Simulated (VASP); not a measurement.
A calculation with VASP 6.6.1 of SrGaSnH (native input, structure from a POSCAR):

File INCAR:

```
  PREC = Accurate
  ENCUT = 550
  EDIFF = 1E-7
  ISMEAR = 0
  SIGMA = 0.05
  LREAL = False
  LASPH = True
  NELM = 60
  ALGO = Normal
  ISIF = 2
  LWAVE = False
  LCHARG = True
  GGA = RP
  LELF = True
  LVHAR = True
```

KPOINTS

```
regular mesh
0
Gamma
  7 7 5
```

POSCAR

```
SrGaSnH
1.0
    4.4829000000      0.0000000000      0.0000000000
   -2.2414500000      3.8823052826      0.0000000000
    0.0000000000      0.0000000000      5.1912000000
Sn Sr Ga H
1 1 1 1
Direct
    0.3333333333      0.6666666667      0.4521000000
    0.0000000000      0.0000000000      0.0000000000
    0.6666666667      0.3333333333      0.6006000000
    0.6666666667      0.3333333333      0.9366000000
```

Potentials or basis: VASP PAW PBE potentials, release 64 (Sn_d_GW, Sr_sv_GW, Ga_d_GW, H_GW).

The run is started by

```console
$ cat potpaw_PBE.64/Sn_d_GW/POTCAR potpaw_PBE.64/Sr_sv_GW/POTCAR potpaw_PBE.64/Ga_d_GW/POTCAR potpaw_PBE.64/H_GW/POTCAR > POTCAR
$ mpirun -np 1 vasp_std > vasp.out
```

Problem. Write the same calculation in another form: ASE script, structure from a POSCAR.

Solution. As run:

File run.py:

```python
from ase.calculators.vasp import Vasp
from ase.dft.bandgap import bandgap
from ase.io import read

atoms = read('POSCAR')
calc = Vasp(
    directory='calc',
    xc='rpbe',
    pp='PBE',
    setups='gw',
    prec='Accurate',
    encut=550,
    ediff=1e-06,
    ismear=0,
    sigma=0.05,
    lreal=False,
    lasph=True,
    nelm=80,
    algo='Fast',
    isif=2,
    lwave=False,
    lcharg=False,
    kpts=[7, 7, 5],
    gamma=True,
)
atoms.calc = calc

print('energy (eV):', atoms.get_potential_energy())
print('free energy (eV):', atoms.get_potential_energy(force_consistent=True))
print('forces (eV/A):')
print(atoms.get_forces())
print('stress (eV/A^3, Voigt):', atoms.get_stress())
print('Fermi level (eV):', calc.get_fermi_level())
gap, top, bottom = bandgap(calc)
print('band gap (eV):', gap, 'from (spin, k, band)', top, 'to', bottom)
```

The input POSCAR:

```
SrGaSnH
1.0
    4.4829000000      0.0000000000      0.0000000000
   -2.2414500000      3.8823052826      0.0000000000
    0.0000000000      0.0000000000      5.1912000000
Sn Sr Ga H
1 1 1 1
Direct
    0.3333333333      0.6666666667      0.4521000000
    0.0000000000      0.0000000000      0.0000000000
    0.6666666667      0.3333333333      0.6006000000
    0.6666666667      0.3333333333      0.9366000000
```

Potentials or basis: VASP PAW PBE potentials, release 64 (Sn_d_GW, Sr_sv_GW, Ga_d_GW, H_GW).

Launch:

```console
$ python run.py
```

Both were run:

|  | native input, structure from a POSCAR | ASE script, structure from a POSCAR |
| --- | --- | --- |
| Pressure | 1.3 GPa | 1.3 GPa |
| Largest force | 0.045 eV/Å | 0.045 eV/Å |
| Band gap on the k mesh | 0.56 eV, indirect (least direct gap 0.72 eV) | 0.56 eV, indirect (least direct gap 0.72 eV) |

Keys that steer only the numerical path or the files written may differ.

Caveat: the PAW data sets were made with another functional, which shifts forces and pressure a little; spin-orbit coupling is left out, which moves the levels of the heavy elements; an odd mesh through Γ misses points on the zone boundary, where band edges often lie.

Time and hardware: of two timed runs behind this (RPBE single point; inputs of 4 atoms), the shorter took 2 min of wall time and the longer 6.1 min, on one MPI rank of Intel Xeon Platinum 8259CL (Skylake/Cascade Lake). The hosts were shared, so the times are rough.
